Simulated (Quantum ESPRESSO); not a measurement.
The system is ZnNi3C.

```
CELL_PARAMETERS angstrom
3.76625 0.00000 0.00000
0.00000 3.76625 0.00000
0.00000 0.00000 3.76625
ATOMIC_POSITIONS crystal
Zn 0.00000 0.00000 0.00000
Ni 0.50000 0.00000 0.50000
Ni 0.50000 0.50000 0.00000
Ni 0.00000 0.50000 0.50000
C 0.50000 0.50000 0.50000
```

The cell comes from a database or a generator and needn't be the stable form of this composition.

| Property | Result |
| --- | --- |
| Program | Quantum ESPRESSO 7.5 |
| Task | single point |
| Functional | PBE |
| Potentials or basis | SSSP 1.3 efficiency PBE |
| Cutoff | 748 eV |
| Density cutoff | 5987 eV |
| k mesh | 7 × 7 × 7 |
| Occupations | fermi-dirac, width 0.05 eV |
| Spin | collinear spin, ferromagnetic start |
| Starting moments | [0.0, 1.0, 1.0, 1.0, 0.0] μB |

On this cell: pressure 0.7 GPa; largest force zero by symmetry; net moment 0.00 μB per cell; band gap on the k mesh none (metal or under the smearing width).

The same run follows on a disturbed copy (atoms moved at random, drawn with an rms of 0.05 Å):

```xyz
5
Lattice="3.7663 0.0000 0.0000 0.0000 3.7663 0.0000 0.0000 0.0000 3.7663" Properties=species:S:1:pos:R:3 pbc="T T T"
Zn   -0.0115    0.0264    0.0138
Ni    1.9240    0.0453    1.9366
Ni    1.9497    1.8826   -0.0225
Ni    0.0282    1.8625    1.9732
C     1.8858    1.9233    1.8607
```

Problem. What changes?

Solution. The energy (extrapolated to zero smearing) moves by +9.9 meV/atom; pressure 1.1 GPa; largest force 0.589 eV/Å; net moment 0.00 μB per cell; band gap on the k mesh none (metal or under the smearing width).

Forces on the atoms (eV/Å):
```
Zn   0.252 -0.136  0.196
Ni  -0.095 -0.373 -0.222
Ni  -0.237  0.148  0.519
Ni  -0.180  0.240 -0.404
C    0.259  0.121 -0.088
```

Stress tensor (GPa, compression positive):
```
 1.09  0.00 -0.24
 0.00  0.99  0.06
-0.24  0.06  1.28
```

Cost: of two timed runs behind this (PBE single point; inputs of 5 atoms), the shorter needed 98 s of wall time and the longer 13 min, on 2 MPI ranks of Arm Neoverse V1. Launch command: `OMP_NUM_THREADS=1 mpirun -n 2 pw.x -nk 2 -in pw.in > pw.out`. The hosts were shared, so the times are rough.
